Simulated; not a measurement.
# Uniaxial strain in Si2N2O

Cell: a refined structure from the COD whose atoms were relaxed with PBE, the cell held.

```
CELL_PARAMETERS angstrom
4.43450 -2.74650 0.00000
4.43450 2.74650 0.00000
0.00000 0.00000 4.84900
ATOMIC_POSITIONS crystal
Si 0.02289 0.32858 0.27621
Si 0.97711 0.67142 0.77621
Si 0.67142 0.97711 0.27621
Si 0.32858 0.02289 0.77621
N 0.08872 0.33950 0.62344
N 0.91128 0.66050 0.12344
N 0.66050 0.91128 0.62344
N 0.33950 0.08872 0.12344
O 0.77553 0.22447 0.21670
O 0.22447 0.77553 0.71670
```

Sites (sets of like atoms) are named by element and the number of their first atom in this list.

Method: Kohn–Sham DFT, PBE, plane waves and PAW, scalar-relativistic, 420 eV cutoff, Γ-centred 7×7×6 k-points, Fermi–Dirac smearing 0.02 eV.

The cell is stretched along z (the third Cartesian axis of the run's cell), x and y held, and the ions relax again each time. Tension counts as positive.

```
strain along z (%)  stress along z (GPa)  stress along x (GPa)  gap on the k-mesh (eV)
                -3                 -13.2                  -5.5                    5.39
                -2                 -10.1                  -5.1                    5.34
                -1                  -7.0                  -4.7                    5.26
                 0                  -3.9                  -4.3                    5.17
                +1                     ?                     ?                       ?
                +2                   2.4                  -3.4                    4.97
                +3                   5.5                  -2.9                    4.86
```

(1) Estimate the row at +1 % from the others.

Answers

(1) stress along z (GPa): -0.7; stress along x (GPa): -3.8; gap on the k-mesh (eV): 5.08. Worked: parabolas through the other 6 rows give -0.8 and -3.8 GPa at +1 %. Their slopes at zero strain are 311 GPa (the stiffness along z) and 42 GPa (the coupling of z to x). They hold at this cell, where the calculated pressure is 3.8 GPa. The gap closes by 91 meV per per cent of stretch between the rows next to zero strain; the parabola gives 5.08 eV for the withheld row.

PBE gaps are too small, by a third to a half in many semiconductors; their changes with strain are better.

All values belong to this cell and structure model.

Cost: 7 timed runs behind this (inputs of 10 atoms) took 21 to 29 s of wall time each (median 22 s), on 4 threads of Intel Xeon Platinum 8488C (Sapphire Rapids). Launch command: `dft run input.yaml --threads 4 --pin off --max-ram 8192MiB --backend cpu --events-out ev --progress --plain --runs-dir out`. The hosts were shared, and the program was a development build.
